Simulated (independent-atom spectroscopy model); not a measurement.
## Electron backscattering and penetration of CsAg₃S₂

Material: CsAg₃S₂, density 5.981 g/cm³ (from a cell in the Crystallography Open Database). Monte Carlo simulation with 6000 electron tracks, free-atom Dirac elastic cross sections and the Joy-Luo stopping power; no straggling, secondaries or channelling.

Beam tilt 70° from the normal.

| beam (keV) | backscatter coefficient | mean exit energy / beam energy | depth holding 99 % of tracks (nm) | median deposition depth (nm) | radius holding 90 % of exits (nm) |
| --- | --- | --- | --- | --- | --- |
| 7 | 0.61 | 0.82 | 260 | 61 | 150 |
| 15 | 0.63 | 0.84 | 860 | 220 | 480 |
| 25 | 0.65 | 0.84 | 2000 | 500 | 1100 |

Run: 0.99 s of CPU time on 1 thread of Intel(R) Xeon(R) Processor @ 2.60GHz (shared host), peak memory 0.87 GiB.
